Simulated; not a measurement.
## PbClF: levels along high-symmetry lines

```
Pb Cl F
1.0
     4.10620    0.00000    0.00000
     0.00000    4.10620    0.00000
     0.00000    0.00000    7.22640
Pb Cl F
2 2 2
Direct
  0.50000 0.00000 0.20550
  0.00000 0.50000 0.79450
  0.50000 0.00000 0.64850
  0.00000 0.50000 0.35150
  0.00000 0.00000 0.00000
  0.50000 0.50000 0.00000
```

Atom numbers follow the list: Pb1, Pb2, Cl3, Cl4, F5, F6.

The cell is COD entry 1536802, as deposited and not checked against the literature; nothing was relaxed.

Spin–orbit coupling is left out, though it moves levels of the heavy atoms by tenths of an eV or more.

All numbers below come from an electronic-structure code, DFT, PBE, all-electron LAPW, scalar-relativistic.

Numerical set-up: a Γ-centred 5×5×3 k mesh, Fermi–Dirac smearing of 0.01 eV, basis error target 0.5 meV/atom, no spin polarisation.

Points in fractions of the reciprocal vectors of this cell: Γ (0, 0, 0), X (0, 0.5, 0), M (0.5, 0.5, 0), Z (0, 0, 0.5), R (0, 0.5, 0.5), A (0.5, 0.5, 0.5). The path joins them by straight lines in the order Γ–X–M–Γ–Z–R–A–Z–X; legs that retrace an earlier one aren't tabulated. Energies are in eV from the top of the valence band.

Q: Metal or insulator at this level of theory?

A: An insulator or semiconductor: gap 3.46 eV, direct at Z (0, 0, 0.5).

Q: Tabulate bands 65 to 71, counted from the lowest band of the run, along the path.

A: 
```tsv
k (1/Å)	point	band 65	band 66	band 67	band 68	band 69	band 70	band 71
0.00	Γ	-1.44	-0.97	-0.97	-0.26	4.45	5.49	6.55
0.19		-1.21	-0.93	-0.67	-0.27	4.61	5.58	6.11
0.38		-0.89	-0.87	-0.29	-0.26	4.79	5.48	5.60
0.57		-0.84	-0.74	-0.26	-0.05	4.50	4.90	5.65
0.77	X	-0.92	-0.92	-0.09	-0.09	4.49	4.49	5.72
0.96		-0.84	-0.84	-0.27	-0.27	4.75	4.75	5.52
1.15		-0.83	-0.83	-0.55	-0.55	5.14	5.14	5.59
1.34		-1.01	-1.01	-0.52	-0.52	5.17	5.17	6.05
1.53	M	-1.08	-1.08	-0.48	-0.48	5.16	5.16	6.26
1.80		-1.06	-0.85	-0.71	-0.41	4.98	5.41	5.69
2.07		-1.02	-0.58	-0.47	-0.22	4.79	5.58	5.65
2.34		-0.98	-0.93	-0.46	-0.26	4.77	5.60	5.69
2.61	Γ	-1.44	-0.97	-0.97	-0.26	4.45	5.49	6.55
2.72		-1.49	-0.93	-0.93	-0.22	4.29	5.45	6.59
2.83		-1.29	-0.85	-0.85	-0.13	3.92	5.30	6.68
2.94		-1.04	-0.80	-0.80	-0.03	3.60	5.12	6.82
3.05	Z	-0.94	-0.77	-0.77	0.00	3.46	5.05	6.94
3.24		-0.95	-0.76	-0.62	-0.08	3.72	5.05	6.53
3.43		-0.94	-0.76	-0.29	-0.27	4.35	4.72	5.73
3.62		-0.80	-0.76	-0.39	-0.04	4.25	4.75	5.29
3.81	R	-0.80	-0.80	-0.12	-0.12	4.26	4.26	5.76
4.00		-0.82	-0.82	-0.20	-0.20	4.24	4.24	5.75
4.19		-0.88	-0.88	-0.64	-0.64	4.40	4.40	6.09
4.39		-1.34	-1.34	-0.95	-0.95	4.83	4.83	6.18
4.58	A	-1.81	-1.81	-0.98	-0.98	5.15	5.15	6.00
4.85		-1.49	-0.94	-0.90	-0.79	4.24	5.31	5.96
5.12		-0.94	-0.69	-0.56	-0.25	4.08	5.56	5.61
5.39		-0.95	-0.88	-0.46	-0.14	3.93	5.13	6.09
5.66	Z	-0.94	-0.77	-0.77	0.00	3.46	5.05	6.94
5.88		-1.01	-0.78	-0.63	-0.10	3.84	5.11	6.46
6.10		-0.90	-0.80	-0.30	-0.26	4.68	4.89	5.69
6.32		-0.84	-0.74	-0.27	-0.05	4.45	4.91	5.67
6.54	X	-0.92	-0.92	-0.09	-0.09	4.49	4.49	5.72
```

The run behind this (6 atoms in its input) took 32 s (wall time) on 2 threads (processor not recorded). The program was a development build.
